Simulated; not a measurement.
LaN:

```
CELL_PARAMETERS angstrom
4.45848 0.00000 0.00000
0.00000 4.45848 0.00000
0.00000 0.00000 3.75611
ATOMIC_POSITIONS crystal
La 0.00000 0.50000 0.73851
La 0.50000 0.00000 0.26149
N 0.00000 0.00000 0.00000
N 0.50000 0.50000 0.00000
```

The cell comes from a database or a generator and needn't be the stable form of this composition.

Base run:

```yaml
Program: an electronic-structure code
Functional: PBEsol
Potentials_or_basis: built-in PAW
Cutoff: "420 eV (not typed: the program's choice for these potentials)"
k_mesh: 6 × 6 × 7
Occupations: fermi-dirac, width 0.05 eV
Spin: no spin polarisation
```

Its results: band gap on the k mesh 1.63 eV, indirect (least direct gap 1.90 eV); pressure -4.1 GPa; largest force 0.145 eV/Å.

Question: The run is repeated on the same cell with these changes: functional from PBEsol to LDA. What comes out?

Answer: Band gap on the k mesh 1.63 eV, indirect (least direct gap 1.89 eV); pressure -6.7 GPa; largest force 0.245 eV/Å.

LDA binds more tightly than PBEsol, so the same cell stands under less pressure.

Caveats: spin-orbit coupling is left out, which moves the levels of the heavy elements; the PAW data sets come from PBE, with cores solved anew for the run's functional, which leaves a small shift of forces and pressure.

Wall-clock times with 4 atoms in the input: PBEsol band structure, 11 s; LDA band structure, 16 s. They ran on one thread of Intel Xeon at 2.3 GHz. Launch command: `dft run input.yaml --threads 1 --pin off --max-ram 3584MiB --backend cpu --events-out ev --progress --plain --runs-dir out`. The times give a sense of scale, and aren't a controlled comparison. The hosts were shared, and the program was a development build.
